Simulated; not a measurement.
Input file:

```yaml
crystal:
  lattice:
    - [0.0, 2.6089619804, 2.6089619804]
    - [2.6089619804, 0.0, 2.6089619804]
    - [2.6089619804, 2.6089619804, 0.0]
  atoms:
    - { symbol: Sc, position: [0.5, 0.5, 0.5] }
    - { symbol: S, position: [0.0, 0.0, 0.0] }
basis:
  ecutwfc: 420
kpoints:
  mp_grid: { grid: [14, 14, 14] }
  band_path:
    path:
      - [[0.0, 0.0, 0.0], [0.5, 0.0, 0.5], [0.625, 0.25, 0.625]]
      - [[0.375, 0.375, 0.75], [0.0, 0.0, 0.0], [0.5, 0.5, 0.5], [0.5, 0.25, 0.75], [0.5, 0.0, 0.5]]
    npoints: 14
hamiltonian:
  xc: lda
scf:
  occupations: { method: gaussian, width: 0.1 }
  n_extra_bands: 6
output:
  forces: true
  stress: true
  eigenvalues: true
  populations: true
  dos: { projected: true, de: 0.02, nscf_kmesh: { grid: [21, 21, 21] } }
  bader: true
  write_density: true
  write_potential: true
  elf: true
  volumetric_format: npy
```

Command:
```bash
dft run input.yaml --threads 1 --pin off --max-ram 2560MiB --backend cpu --events-out ev --progress --plain --runs-dir out
```

Method: DFT LDA, scalar-relativistic, plane waves, PAW.

From the run's log, abridged:

```
scf.n_extra_bands = 6 over 9 filled bands (N_el = 17.0): the run solves 15 bands
Pseudopotentials: kind: paw
Pseudopotential: Sc, paw, valence charge 11, recommended cutoff 420 eV (normal)
Pseudopotential: S, paw, valence charge 6, recommended cutoff 420 eV (normal)
Functional definition: SPW92
Crystal: 2 atoms, lattice volume = 35.517 Å³
Basis set: ecut = 420 eV, 725 PW (Γ)
Bands: 15, of which v1, the nominal top of the filled ones, is band 9 counted from 1 (8 counted from 0)
Symmetry: 48 space group operations
Space group: Fm-3m (ITA 225), of the structure as read, at distance tolerance 3.3e-5 Å
k-points: 104 of 2744
Initial density: superposition of atomic densities (neutral atoms: chi_scale 0, normalization atom), corrected by the library's trained network
Initial wavefunctions: pseudopotential atomic-orbital guess
Functional: x = slater, c = lda
SCF iter   1: F=—  HF=-2962.663108 eV  |F-HF|=—  |Δ(HF+E_count)|=         —  Δρ=5.23e-3  dr2=7.72e-3  ethr=1.77e-3  ⟨swp⟩=5.4  Hψ=8200  notcnv=0
SCF iter   2: F=—  HF=-2962.660784 eV  |F-HF|=—  |Δ(HF+E_count)|=   2.32e-3  Δρ=3.37e-3  dr2=3.42e-3  ethr=4.54e-5  ⟨swp⟩=1.0  Hψ=2398  notcnv=0
SCF iter   3: F=—  HF=-2962.659950 eV  |F-HF|=—  |Δ(HF+E_count)|=   8.34e-4  Δρ=8.49e-4  dr2=3.09e-4  ethr=2.01e-5  ⟨swp⟩=2.1  Hψ=1857  notcnv=0
SCF iter   4: F=—  HF=-2962.659856 eV  |F-HF|=—  |Δ(HF+E_count)|=   9.43e-5  Δρ=2.99e-4  dr2=3.04e-5  ethr=1.82e-6  ⟨swp⟩=2.2  Hψ=1786  notcnv=0
SCF iter   5: F=—  HF=-2962.659846 eV  |F-HF|=—  |Δ(HF+E_count)|=   9.74e-6  Δρ=6.03e-5  dr2=1.38e-6  ethr=1.79e-7  ⟨swp⟩=2.2  Hψ=1971  notcnv=0
SCF iter   6: F=-2962.659846 eV  HF=-2962.659846 eV  |F-HF|=3.57e-9  |Δ(HF+E_count)|=   3.17e-7  Δρ=6.73e-6  dr2=1.12e-8  ethr=5.88e-10  ⟨swp⟩=8.3  Hψ=8909  notcnv=0
SCF 1 converged in 6 iterations: F = -2962.659846 eV  dr2 = 1.12e-8
SCF converged after 6 iterations
Free energy (F): -2962.659846 eV
Harris-Foulkes:  -2962.659846 eV  (|F-HF|=3.57e-9)
Internal energy: -2962.652789 eV  (E = F + TS)
E sigma→0 (E₀):  -2962.656317 eV
Entropy (-TS):   -0.007057 eV (-3.529 meV/atom)
Fermi energy:    11.759268 eV
--- Per-component energies (eV) ---
  E_band       = -132.983236
  E_kinetic    = 372.430843
  E_local      = -878.142639  (includes V_loc(G=0)·N_el)
  E_nonlocal   = 115.149406
  E_hartree    = 300.082300
  E_xc         = -201.978973
  E_vxc        = -219.704461  (∫ρ·V_xc dr)
  E_paw        = -1478.940904  (= ΣΔE_a)
  E_vpaw       = -122.878248  (= ΣTr[D̂ρ^β])
  E_aug_tail   = 0.000010  (compensation charges beyond the density's cutoff)
  E_ewald      = -1191.710951
  E_core_change = 0.458120  (= ΣΔE_core)
  E_smearing   = -0.007057  (= −TS)
--- Forces (eV/Å), atoms counted from 1 ---
  atom   1  Sc     0.00000000     0.00000000     0.00000000
  atom   2  S      0.00000000     0.00000000     0.00000000
--- Stress (GPa, compression-positive) ---
       -7.092088       0.000000       0.000000
        0.000000      -7.092088       0.000000
        0.000000       0.000000      -7.092088
  P = ⅓ Tr σ = -7.0921 GPa (-70.921 kbar)
--- Band table (eV; the first three rows and the last of 104) ---
  k-point 0: bands = ["-38.0795", "-16.9667", "-16.9667", "-16.9667", "-3.5902", "8.8451", "8.8451", "8.8451", "11.4291", "11.4291", "11.4291", "11.9130", "11.9130", "14.0832", "20.3672"]
  k-point 1: bands = ["-38.0787", "-16.9760", "-16.9676", "-16.9676", "-3.5346", "8.4710", "8.6615", "8.6615", "11.5230", "11.5230", "11.5435", "12.1501", "12.1501", "14.3731", "20.2732"]
  k-point 2: bands = ["-38.0765", "-17.0018", "-16.9699", "-16.9699", "-3.3742", "7.6382", "8.2526", "8.2526", "11.7376", "11.7481", "11.7481", "12.7652", "12.7652", "15.0876", "19.8892"]
  k-point 103: bands = ["-38.0585", "-17.0775", "-17.0581", "-17.0313", "-2.3049", "5.9489", "6.3157", "6.5038", "12.0161", "12.9453", "13.5477", "13.9560", "14.0101", "17.9711", "19.2859"]
--- Löwdin populations: 2 sites ---
  site symbol q [e]
     0     Sc     10.4989
     1      S      6.3903
  spilling = 0.006518 (of n_electrons = 17.000000)
--- Bader charges: 2 sites ---
  site symbol charge [e]  shift [e]
     0     Sc      1.4949     0.0005
     1      S     -1.4949     0.0005
  estimated error of the sums over rays = 3.8e-4 e
```

The run converged.

The run took 16 s on 1 thread of Arm Neoverse V2, on a shared host, peak memory 0.34 GiB.

Spin polarisation was left out, and a magnetic state may lie lower.